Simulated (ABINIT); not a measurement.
TaRu:

```
Ta Ru
1.0
     1.65412   -2.34161    0.00000
     1.65412    2.34161    0.00000
     0.00000    0.00000    4.16242
Ta Ru
1 1
Direct
  0.50000 0.50000 0.50000
  0.00000 0.00000 0.00000
```

The cell comes from a database or a generator and needn't be the stable form of this composition.

Base run:

| Property | Result |
| --- | --- |
| Program | ABINIT 10.8.3 (patched build) |
| Functional | AM05 |
| Potentials or basis | JTH PAW PBE v2.0 |
| Cutoff | 626 eV |
| k mesh | 10 × 10 × 7 |
| Occupations | fermi-dirac, width 0.05 eV |
| Spin | no spin polarisation |

Its results: band gap on the k mesh none (metal or under the smearing width); pressure -9.9 GPa.

Question: The run is repeated on the same cell with these changes: functional from AM05 to revPBE. What comes out?

Answer: Band gap on the k mesh none (metal or under the smearing width); pressure 1.7 GPa.

revPBE binds less tightly than AM05, so the same cell stands under more pressure.

Caveats: the PAW data sets were made with another functional, which shifts forces and pressure a little.

Wall-clock times with 2 atoms in the input: revPBE single point, 1.7 min; AM05 single point, 1.8 min. They ran on one thread of Arm Neoverse V1. Launch command: `abinit run.abi > log 2>&1`. Each time covers all that its run computed. The hosts were shared, so the times are rough.
